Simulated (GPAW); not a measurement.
Crystal: GaAs.

```
CELL_PARAMETERS angstrom
2.67506 0.00000 0.00000
0.00000 5.26948 0.00000
0.00000 0.00000 2.82210
ATOMIC_POSITIONS crystal
As 0.00000 0.00000 0.00061
Ga 0.00000 0.50000 0.64939
```

Measurements of this composition are mostly on another form, of space group No. 216.

- Program: GPAW 26.7.0
- Task: single point
- Functional: PBE
- Potentials or basis: GPAW PAW data sets (gpaw-data 1.2.1)
- Cutoff: 600 eV
- Basis: pw
- k mesh: 10 × 5 × 9
- Occupations: fermi-dirac, width 0.05 eV
- Spin: no spin polarisation

On this cell: pressure 0.1 GPa; largest force 0.052 eV/Å; band gap on the k mesh none (metal or under the smearing width).

The same run follows on a disturbed copy (atoms moved at random, drawn with an rms of 0.05 Å):

```
As Ga
1.0
     2.67506    0.00000    0.00000
     0.00000    5.26948    0.00000
     0.00000    0.00000    2.82210
As Ga
1 1
Cartesian
  -0.0005 0.0336 -0.0106
  -0.0722 2.6436 1.8226
```

**Question.** What does the disturbed cell give?

**Answer.** The energy (extrapolated to zero smearing) moves by +0.7 meV/atom; pressure 0.1 GPa; largest force 0.078 eV/Å; band gap on the k mesh none (metal or under the smearing width).

Forces on the atoms (eV/Å):
```
As  -0.024 -0.053 -0.051
Ga   0.024  0.053  0.051
```

Stress tensor (GPa, compression positive):
```
-1.13  0.00  0.01
 0.00  0.70 -0.09
 0.01 -0.09  0.65
```

Timing: of two timed runs behind this (PBE single point; inputs of 2 atoms), the shorter needed 12 s of wall time and the longer 28 s, on one thread of Intel Xeon Platinum 8581C (Emerald Rapids). The hosts were shared with other jobs.
